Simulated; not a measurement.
## P₂O₅, one structure, two calculations

Cell: a computed structure from the Materials Project (it need not be an observed phase), atoms as given.

Space group Fdd2 (No. 43); a = 8.1282, b = 16.3028, c = 5.2384 Å.

| site | Wyckoff | site symmetry | x | y | z |
| --- | --- | --- | --- | --- | --- |
| P | 16b | 1 | 0.4184 | 0.5749 | 0.3954 |
| O5 | 16b | 1 | 0.3343 | 0.5552 | 0.6306 |
| O9 | 8a | ..2 | 0.7500 | 0.2500 | 0.0002 |
| O11 | 16b | 1 | 0.5679 | 0.6367 | 0.4209 |

One atom of each set is listed; the run and its k-mesh use a cell of 14 atoms with edges of 8.56, 4.84, 9.11 Å.

First run. All values are calculated (DFT, PBE, plane waves and PAW, scalar-relativistic, 420 eV cutoff, Γ-centred 5×5×5 k-points, Fermi–Dirac smearing 0.02 eV), not measured.

```json
{"site": "P", "V_zz (10²¹ V/m²)": "-6.10", "η": "0.28"}
{"site": "O5", "V_zz (10²¹ V/m²)": "6.78", "η": "0.13"}
{"site": "O9", "V_zz (10²¹ V/m²)": "13.19", "η": "0.54"}
{"site": "O11", "V_zz (10²¹ V/m²)": "14.26", "η": "0.26"}
```

Second run. The same atoms and settings, except that the functional is r2SCAN and the cutoff is 500 eV.

Question: Given the first result, estimate the second.

Answer: 

| site | V_zz | η | change of V_zz |
| --- | --- | --- | --- |
| P | -6.47 | 0.27 | -0.37 |
| O5 | 6.85 | 0.13 | +0.07 |
| O9 | 13.34 | 0.56 | +0.15 |
| O11 | 14.44 | 0.27 | +0.18 |

The largest change of V_zz is on P, from -6.10 to -6.47. In per cent, |V_zz| changes by +6 on P, +1 on O (all sites that start above 0.5).

For the first run: At this cell the PBE pressure is 8 GPa, so with PBE the cell would grow if it were relaxed. The entry's cell may itself be off. The largest force is 1.0 eV/Å, so the atoms aren't at the calculated equilibrium and relaxing them would move these values.

Of two timed runs behind this (inputs of 14 atoms), the shorter took 27 s of wall time and the longer 58 s, on one thread of AMD EPYC 7R13 (Zen 3). Launch command: `dft run input.yaml --threads 1 --pin off --max-ram 2560MiB --backend cpu --events-out ev --progress --plain --runs-dir out`. The hosts were shared, so the times are rough. The program was a development build.
